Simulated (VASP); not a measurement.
# PtS (P4_2/mmc) in VASP: further runs

The runs below take PtS through single point, with PBEsol.

Everything below comes from runs of VASP 6.6.1. Logs are shortened: lines on timing, memory, paths and dates and some standing lists are left out, and cuts for length are marked.

### 1 The structure

It takes space group P4_2/mmc (No. 131, tetragonal). Conventional cell: a = 3.494 Å, b = 3.494 Å, c = 6.116 Å, α = 90.00°, β = 90.00°, γ = 90.00°. Around Pt (site symmetry mmm) lie 4 S at 2.32 Å. S (site symmetry -4m2) has 4 Pt at 2.32 Å as nearest neighbours.

The cell comes from a database or a generator and needn't be the stable form of this composition.

### 2 Single point, PBEsol

INCAR

```
PREC = Accurate
ENCUT = 450
EDIFF = 1E-6
ISMEAR = 0
SIGMA = 0.05
LREAL = F
LASPH = T
NELM = 100
ALGO = Normal
ISIF = 2
LWAVE = F
LCHARG = F
GGA = PS
NBANDS = 24
ADDGRID = F
```

KPOINTS

```
Automatic mesh
0
Gamma
  4 4 2
```

POSCAR

```
PtS
1.0
    3.4944617300      0.0000000000      0.0000000000
    0.0000000000      3.4944617300      0.0000000000
    0.0000000000      0.0000000000      6.1162938900
Pt S
2 2
Direct
    0.0000000000      0.5000000000      0.0000000000
    0.5000000000      0.0000000000      0.5000000000
    0.0000000000      0.0000000000      0.2500000000
    0.0000000000      0.0000000000      0.7500000000
```

Potentials or basis: VASP PAW PBE potentials, release 64 (Pt, S).

The run is started by

```
cat potpaw_PBE.64/Pt/POTCAR potpaw_PBE.64/S/POTCAR > POTCAR
mpirun -np 1 vasp_std > vasp.out
```

OUTCAR:

```text
PREC = Accurate
   ENCUT = 450
   EDIFF = 1E-6
   ISMEAR = 0
   LREAL = F
   LASPH = T
   NELM = 100
   ISIF = 2
   GGA = PS

 Found     12 irreducible k-points:

 Following reciprocal coordinates:
            Coordinates               Weight
  0.000000  0.000000  0.000000      1.000000
  0.250000  0.000000  0.000000      4.000000
  0.500000  0.000000  0.000000      2.000000
  0.250000  0.250000  0.000000      4.000000
  0.500000  0.250000  0.000000      4.000000
  0.500000  0.500000  0.000000      1.000000
   k-points           NKPTS =     12   k-points in BZ     NKDIM =     12   number of bands    NBANDS=     24
   number of dos      NEDOS =    301   number of ions     NIONS =      4
   total plane-waves  NPLWV =  24192
   dimension x,y,z NGX =    24 NGY =   24 NGZ =   42
   dimension x,y,z NGXF=    48 NGYF=   48 NGZF=   84
   ions per type =               2   2
   NGX,Y,Z   is equivalent  to a cutoff of  11.42, 11.42, 11.42 a.u.
   NGXF,Y,Z  is equivalent  to a cutoff of  22.84, 22.84, 22.83 a.u.
 SYSTEM =  unknown system
   PREC   = accura    normal or accurate (medium, high low for compatibility)
   ISTART =      0    job   : 0-new  1-cont  2-samecut
   ICHARG =      2    charge: 1-file 2-atom 10-const
   ISPIN  =      1    spin polarized calculation?
   LNONCOLLINEAR =      F non collinear calculations
   LSORBIT =      F    spin-orbit coupling
   LASPH  =      T    aspherical Exc in radial PAW
   ENCUT  =  450.0 eV  33.07 Ry    5.75 a.u.   6.04  6.04 10.58*2*pi/ulx,y,z
   NELM   =    100;   NELMIN=  2; NELMDL= -5     # of ELM steps
   EDIFF  = 0.1E-05   stopping-criterion for ELM
   LREAL  =      F    real-space projection
   EDIFFG = 0.1E-04   stopping-criterion for IOM
   NSW    =      0    number of steps for IOM
   IBRION =     -1    ionic relax: 0-MD 1-quasi-New 2-CG
   NFREE  =      0    steps in history (QN), initial steepest desc. (CG)
   ISIF   =      2    stress and relaxation
   ISYM   =      2    0-nonsym 1-usesym 2-fastsym
   POTIM  = 0.5000    time-step for ionic-motion
   TEBEG  =    0.0;   TEEND  =   0.0 temperature during run
   PSTRESS=    0.0 pullay stress
   NELECT =      32.0000    total number of electrons
   NUPDOWN=      -1.0000    fix difference up-down
   EMIN   =  10.00;   EMAX   =-10.00  energy-range for DOS
   EFERMI =   0.00;   METHOD = LEGACY
   ISMEAR =     0;   SIGMA  =   0.05  broadening in eV -4-tet -1-fermi 0-gaus
   EFERMI_NEDOS =   21; number of points for ismear=-14 and -15
   IALGO  =     38    algorithm
   IMIX   =      4    mixing-type and parameters
     AMIX     =   0.40;   BMIX     =  1.00
     AMIX_MAG =   1.60;   BMIX_MAG =  1.00
  volume/ion in A,a.u.               =      18.67       126.00
  Fermi-wavevector in a.u.,A,eV,Ry     =   1.234171  2.332244 20.724081  1.523177
  Thomas-Fermi vector in A             =   2.368871
   LORBIT       =      0    0 simple, 1 ext, 2 COOP (PROOUT), +10 PAW based schemes
   GGA     = PS    functional components
   LHFCALC =     F    Hartree Fock is set to
   AEXX    =    0.0000 exact exchange contribution
   IVDW    =     0    specifies the selected vdW correction
   LEPSILON=     F    determine dielectric tensor
   LRPA    =     F    only Hartree local field effects (RPA)
 non-spin polarized calculation
 Gauss-broadening in eV      SIGMA  =   0.05
  energy-cutoff  :      450.00
  volume of cell :       74.69
 maximum number of plane-waves:      1648
   NGX = 13   NGY = 13   NGZ = 21

 number of electron      31.9999991 magnetization

 Free energy of the ion-electron system (eV)
  ---------------------------------------------------
  ext. energy  EPLUGINS =         0.00000000
  ---------------------------------------------------
  free energy    TOTEN  =       -24.32919143 eV

  energy without entropy =      -24.32919142  energy(sigma->0) =      -24.32919143

 E-fermi :   6.7664     XC(G=0): -11.0287

 val. band max:        6.5860975368   @ k =   0.5000   0.5000   0.0000
 cond. band min:       6.9419327956   @ k =   0.5000   0.5000   0.0000
 fundamental gap:      0.3558352588
 Fermi energy:         6.7663618236

 k-point     1 :       0.0000    0.0000    0.0000
  band No.  band energies     occupation
      1      -8.8091      2.00000
      2      -6.6489      2.00000
      3      -2.2584      2.00000
      4       0.3041      2.00000
      5       0.3041      2.00000
      6       2.2887      2.00000
[... 16 lines left out ...]
     23      14.1784      0.00000
     24      14.1784      0.00000

 k-point     2 :       0.2500    0.0000    0.0000
  band No.  band energies     occupation
      1      -8.4059      2.00000
      2      -6.7627      2.00000
      3      -1.6928      2.00000
      4       0.4213      2.00000
      5       0.5630      2.00000
      6       0.9893      2.00000
[... 16 lines left out ...]
     23      15.0690      0.00000
     24      15.9090      0.00000

 k-point     3 :       0.5000    0.0000    0.0000
  band No.  band energies     occupation
      1      -7.9308      2.00000
      2      -6.8767      2.00000
      3      -0.7963      2.00000
      4      -0.5911      2.00000
      5       0.5454      2.00000
      6       1.3167      2.00000
[... 16 lines left out ...]
     23      15.4878      0.00000
     24      16.0326      0.00000

 k-point     4 :       0.2500    0.2500    0.0000
  band No.  band energies     occupation
      1      -7.9817      2.00000
      2      -6.8671      2.00000
      3      -1.0893      2.00000
      4       0.2498      2.00000
      5       0.8985      2.00000
      6       1.0344      2.00000
[... 16 lines left out ...]
     23      14.9986      0.00000
     24      15.3155      0.00000

 k-point     5 :       0.5000    0.2500    0.0000
  band No.  band energies     occupation
      1      -7.4753      2.00000
      2      -6.9730      2.00000
      3      -0.5287      2.00000
      4      -0.0985      2.00000
      5       0.3720      2.00000
      6       0.9092      2.00000
[... 16 lines left out ...]
     23      15.7392      0.00000
     24      15.9376      0.00000

 k-point     6 :       0.5000    0.5000    0.0000
  band No.  band energies     occupation
      1      -7.0716      2.00000
      2      -6.9199      2.00000
      3      -0.4910      2.00000
      4      -0.4910      2.00000
      5       0.4665      2.00000
      6       1.1943      2.00000
[... 16 lines left out ...]
     23      13.7137      0.00000
     24      15.9274      0.00000

 [... further k-points ...]
[... 5 lines left out ...]
  --------------------------------------------------------------------------------------
  -------------------------------------------------------------------------------------
  Total       -0.7706108     -0.7706108     -1.7376093      0.0000000      0.0000000      0.0000000
  in kB      -16.5309090    -16.5309090    -37.2746682      0.0000000      0.0000000      0.0000000
  external PRESSURE =     -23.4454954 kB  Pullay stress =       0.0000000 kB

 VOLUME and BASIS-vectors are now :
 -----------------------------------------------------------------------------
  energy-cutoff  :      450.00
  volume of cell :       74.69
      direct lattice vectors                 reciprocal lattice vectors
     3.494461730  0.000000000  0.000000000     0.286167106  0.000000000  0.000000000
     0.000000000  3.494461730  0.000000000     0.000000000  0.286167106  0.000000000
     0.000000000  0.000000000  6.116293890     0.000000000  0.000000000  0.163497703

 POSITION                                       TOTAL-FORCE (eV/Angst)
 -----------------------------------------------------------------------------------
      0.00000      1.74723      0.00000         0.000000      0.000000      0.000000
      1.74723      0.00000      3.05815         0.000000      0.000000      0.000000
      0.00000      0.00000      1.52907         0.000000      0.000000     -0.000000
      0.00000      0.00000      4.58722         0.000000      0.000000      0.000000
 -----------------------------------------------------------------------------------
    total drift:                                0.000000      0.000000     -0.000000

  FREE ENERGIE OF THE ION-ELECTRON SYSTEM (eV)
  ---------------------------------------------------
  free  energy   TOTEN  =       -24.3291914309 eV

  energy  without entropy=      -24.3291914230  energy(sigma->0) =      -24.32919143
```

OSZICAR:

```text
N       E                     dE             d eps       ncg     rms          rms(c)
DAV:   1     0.153191266226E+03    0.15319E+03   -0.14108E+04   576   0.109E+03
DAV:   2    -0.184121155240E+02   -0.17160E+03   -0.15934E+03   688   0.232E+02
DAV:   3    -0.253722588982E+02   -0.69601E+01   -0.68891E+01   704   0.472E+01
DAV:   4    -0.254609484621E+02   -0.88690E-01   -0.88668E-01   672   0.601E+00
DAV:   5    -0.254627222639E+02   -0.17738E-02   -0.17737E-02   744   0.834E-01    0.204E+01
DAV:   6    -0.244579161750E+02    0.10048E+01   -0.30391E+00   608   0.136E+01    0.104E+01
DAV:   7    -0.243547386710E+02    0.10318E+00   -0.24614E-01   672   0.409E+00    0.489E+00
DAV:   8    -0.243298380049E+02    0.24901E-01   -0.47386E-02   688   0.156E+00    0.544E-01
DAV:   9    -0.243291863597E+02    0.65165E-03   -0.29947E-03   664   0.362E-01    0.317E-01
DAV:  10    -0.243292156184E+02   -0.29259E-04   -0.77158E-04   656   0.163E-01    0.544E-02
DAV:  11    -0.243291942600E+02    0.21358E-04   -0.51265E-05   688   0.413E-02    0.275E-02
DAV:  12    -0.243291917896E+02    0.24704E-05   -0.14343E-05   704   0.201E-02    0.765E-03
DAV:  13    -0.243291914309E+02    0.35870E-06   -0.56306E-07   416   0.499E-03
   1 F= -.24329191E+02 E0= -.24329191E+02  d E =-.788655E-08
```

It took 12 s on 1 thread of Intel Xeon Platinum 8375C at 2.90GHz (Ice Lake), shared host; peak memory 0.16 GiB.

These settings aren't checked as converged: the numbers below hold their error.

Results:

- Free energy: -24.3292 eV
- Pressure: -2.3 GPa
- Band gap on the k mesh: 0.36 eV, direct

Caveat: the k mesh is coarse (spacing up to 0.51 Å⁻¹), so the values aren't converged; the PAW data sets were made with another functional, which shifts forces and pressure a little; spin-orbit coupling is left out, which moves the levels of the heavy elements.

### 3 Single point, PBEsol

INCAR: that of step 2 with these lines changed.

```diff
@@ -4,3 +4,3 @@
 ISMEAR = 0
-SIGMA = 0.05
+SIGMA = 0.5
 LREAL = F
```

KPOINTS is that of step 2.

POSCAR is that of step 2.

Potentials or basis: VASP PAW PBE potentials, release 64 (Pt, S).

The run is started by

```
cat potpaw_PBE.64/Pt/POTCAR potpaw_PBE.64/S/POTCAR > POTCAR
mpirun -np 1 vasp_std > vasp.out
```

Wall time 12 s (1 thread of Intel Xeon Platinum 8375C at 2.90GHz (Ice Lake), shared host); peak memory 0.16 GiB.

The run converged, but some of its settings lie outside the range that counts as converged, so its numbers aren't taken as properties of the crystal.

Results:

| Item | Value |
| --- | --- |
| Free energy | -24.3651 eV |
| Pressure | -1.9 GPa |
| Band gap on the k mesh | 0.42 eV, direct |

Caveat: the k mesh is coarse (spacing up to 0.51 Å⁻¹), so the values aren't converged; the PAW data sets were made with another functional, which shifts forces and pressure a little; spin-orbit coupling is left out, which moves the levels of the heavy elements.
